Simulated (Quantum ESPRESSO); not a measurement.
**FeO2: equation of state with LDA**

The system is FeO2.

```xyz
3
Lattice="1.4959 0.8636 4.9211 -1.4959 0.8636 4.9211 0.0000 -1.7273 4.9211" Properties=species:S:1:pos:R:3 pbc="T T T"
Fe    0.0000    0.0000    7.3817
O     0.0000    0.0000    3.4264
O     0.0000    0.0000   11.3371
```

The cell comes from a database or a generator and needn't be the stable form of this composition.

```json
{
 "Program": "Quantum ESPRESSO 7.5",
 "Task": "equation of state",
 "Functional": "LDA",
 "Potentials or basis": "GBRV 1.5 LDA",
 "Cutoff": "762 eV",
 "Density cutoff": "6095 eV",
 "k mesh": "8 × 8 × 8",
 "Occupations": "fermi-dirac, width 0.05 eV",
 "Spin": "collinear spin, ferromagnetic start",
 "Starting moments": "[3.0, 0.0, 0.0] μB",
 "Form of the LDA correlation": "PZ81",
 "Mixing beta": "0.3",
 "Most SCF iterations": "120",
 "SCF threshold": "6e-10 Ry"
}
```

```yaml
Equilibrium_volume: outside the volumes run
```

Energy against volume, from the lowest point:
```csv
volume (Å³/atom),energy (meV/atom)
11.952,0.00
12.206,38.79
12.461,80.81
12.715,125.63
12.969,172.83
13.224,222.06
13.478,273.01
```

All runs of the series together: 18 min on 2 threads of Intel(R) Xeon(R) Processor @ 2.70GHz, on a shared host.
